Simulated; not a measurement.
**Al2O3: symmetry broken, then relaxed**

Theory: DFT LDA, scalar-relativistic, plane waves, PAW. Cutoff 420 eV, Γ-centred 6×4×8 k-points, Gaussian smearing of 0.05 eV. No spin polarisation. Energies are free energies at this smearing, counted from the undisturbed cell; pressure is positive in compression.

Reference structure (relaxed at this level; this form isn't the usual structure):

```xyz
10
Lattice="4.5926 0.0000 0.0000 0.0000 9.5731 0.0000 0.0000 0.0000 2.9746" Properties=species:S:1:pos:R:3 pbc="T T T"
Al    1.9008    3.1687    1.4873
Al    2.6918    6.4044    1.4873
Al    4.1971    1.6179    0.0000
Al    0.3955    7.9553    0.0000
O     3.3597    2.1318    1.4873
O     0.0000    0.0000    0.0000
O     3.5291    6.9184    0.0000
O     1.0634    2.6548    0.0000
O     1.2329    7.4413    1.4873
O     2.2963    4.7866    1.4873
```

The atoms are displaced (Å, in the unstrained cell):

```
atom ux uy uz
 Al1   0.028   0.043  -0.006
 Al2  -0.018  -0.019   0.031
 Al3  -0.001   0.003  -0.010
 Al4  -0.041   0.011  -0.015
  O5   0.011  -0.030   0.014
  O6  -0.011   0.004  -0.017
  O7  -0.017  -0.020   0.032
  O8   0.011   0.009   0.003
  O9   0.001   0.017  -0.031
 O10   0.038  -0.018  -0.001
```

Cell and atoms are then relaxed.

Problem. Does the relaxation return to the undisturbed structure?

Solution. Yes (up to a choice of domain or origin): same space group and volume, and an energy 0.0 meV/atom from it. The disturbance itself cost 11.8 meV/atom. The final space group reads Pnnm (tolerance 0.05 Å) and the volume changes by -0.05 %.

Final structure:

```
Al O
1.0
     4.58956    0.00003   -0.00005
     0.00006    9.57404    0.00000
    -0.00003    0.00000    2.97469
Al O
4 6
Direct
  0.41345 0.33106 0.49982
  0.58655 0.66895 0.50024
  0.91346 0.16895 0.99982
  0.08654 0.83105 0.00025
  0.73102 0.22256 0.49982
  0.00000 0.00000 0.99995
  0.76897 0.72257 0.00024
  0.23101 0.27744 0.99981
  0.26896 0.77742 0.50025
  0.50004 0.50000 0.49980
```

The relaxation, step by step (energy from the first step; small jumps at an unchanged geometry come where the plane waves are selected anew for the new cell):

```tsv
step	ΔE (meV/atom)	largest force component (eV/Å)	pressure (GPa)
1	0.0	2.562	0.89
2	-7.5	1.443	0.36
3	-11.8	0.028	-0.06
4	-11.9	0.004	-0.02
5	-11.9	0.000	0.00
6	-11.8	0.000	0.00
```

Frames along the relaxation (Å, eV/Å):

```xyz
10
Lattice="4.593 0.000 0.000 0.000 9.573 0.000 0.000 0.000 2.975" Properties=species:S:1:pos:R:3:forces:R:3 pbc="T T T" step=1
Al    1.928    3.212    1.482   -0.639   -2.562    0.141
Al    2.673    6.385    1.518    0.040    0.812   -0.079
Al    4.196    1.621   -0.010    0.376    0.035    0.450
Al    0.354    7.967   -0.015    0.528   -0.379   -0.145
O     3.371    2.102    1.501   -0.487    0.602   -0.502
O    -0.011    0.004   -0.017   -0.061    0.062   -0.006
O     3.512    6.898    0.032    0.060    0.008   -0.220
O     1.074    2.664    0.003    0.145    0.246   -0.110
O     1.234    7.458    1.456   -0.264   -0.189    0.444
O     2.335    4.768    1.487    0.302    1.366    0.027
10
Lattice="4.587 -0.003 0.001 -0.006 9.577 0.003 0.000 0.001 2.977" Properties=species:S:1:pos:R:3:forces:R:3 pbc="T T T" step=2
Al    1.908    3.197    1.483   -0.330   -1.443    0.117
Al    2.675    6.397    1.511    0.060    0.361   -0.054
Al    4.183    1.617   -0.009    0.255   -0.003    0.327
Al    0.368    7.969    0.000    0.340   -0.318   -0.129
O     3.357    2.109    1.496   -0.360    0.369   -0.348
O    -0.005    0.003   -0.011   -0.048    0.098   -0.002
O     3.516    6.904    0.023   -0.016    0.046   -0.111
O     1.059    2.666    0.002    0.114    0.137   -0.106
O     1.227    7.450    1.476   -0.164   -0.033    0.286
O     2.325    4.774    1.486    0.148    0.786    0.019
10
Lattice="4.597 -0.002 -0.001 -0.003 9.570 0.000 -0.001 0.000 2.973" Properties=species:S:1:pos:R:3:forces:R:3 pbc="T T T" step=3
Al    1.900    3.166    1.483    0.009    0.028   -0.010
Al    2.691    6.402    1.492    0.010    0.000   -0.003
Al    4.198    1.615   -0.003   -0.002    0.007   -0.013
Al    0.393    7.952    0.005   -0.012    0.007    0.003
O     3.356    2.124    1.482    0.006   -0.005    0.012
O     0.008    0.002   -0.003    0.002   -0.008    0.002
O     3.527    6.922    0.006    0.007   -0.006   -0.009
O     1.057    2.658   -0.004    0.006   -0.001    0.012
O     1.229    7.434    1.491    0.001   -0.013    0.001
O     2.313    4.780    1.481   -0.028   -0.010    0.004
10
Lattice="4.582 0.001 -0.001 0.001 9.580 0.000 0.000 0.000 2.977" Properties=species:S:1:pos:R:3:forces:R:3 pbc="T T T" step=4
Al    1.894    3.173    1.487    0.002   -0.004    0.000
Al    2.689    6.408    1.490   -0.002    0.003   -0.001
Al    4.186    1.618   -0.002   -0.001    0.000    0.000
Al    0.398    7.962    0.002    0.001    0.001   -0.001
O     3.350    2.131    1.486   -0.001    0.001    0.000
O     0.001    0.000   -0.001   -0.001    0.000    0.001
O     3.523    6.923    0.002    0.002   -0.003    0.000
O     1.059    2.659   -0.002   -0.001    0.001    0.000
O     1.232    7.448    1.491    0.002    0.000    0.000
O     2.293    4.790    1.486   -0.001    0.000    0.001
10
Lattice="4.590 0.000 0.000 0.000 9.574 0.000 0.000 0.000 2.975" Properties=species:S:1:pos:R:3:forces:R:3 pbc="T T T" step=5
Al    1.898    3.170    1.487    0.000    0.000    0.000
Al    2.692    6.405    1.488    0.000    0.000    0.000
Al    4.192    1.618   -0.001    0.000    0.000    0.000
Al    0.397    7.957    0.001    0.000    0.000    0.000
O     3.355    2.131    1.487    0.000    0.000    0.000
O     0.000    0.000    0.000    0.000    0.000    0.000
O     3.529    6.918    0.001    0.000    0.000    0.000
O     1.060    2.656   -0.001    0.000    0.000    0.000
O     1.234    7.443    1.488    0.000    0.000    0.000
O     2.295    4.787    1.487    0.000    0.000    0.000
10
Lattice="4.590 0.000 0.000 0.000 9.574 0.000 0.000 0.000 2.975" Properties=species:S:1:pos:R:3:forces:R:3 pbc="T T T" step=6
Al    1.898    3.170    1.487    0.000    0.000    0.000
Al    2.692    6.405    1.488    0.000    0.000    0.000
Al    4.192    1.618   -0.001    0.000    0.000    0.000
Al    0.397    7.957    0.001    0.000    0.000    0.000
O     3.355    2.131    1.487    0.000    0.000    0.000
O     0.000    0.000    0.000    0.000    0.000    0.000
O     3.529    6.918    0.001    0.000    0.000    0.000
O     1.060    2.656   -0.001    0.000    0.000    0.000
O     1.234    7.443    1.488    0.000    0.000    0.000
O     2.295    4.787    1.487    0.000    0.000    0.000
```

Cost: 3 runs of about 6 core-minutes in all, on Intel Xeon Platinum 8259CL (Skylake/Cascade Lake) (shared hosts).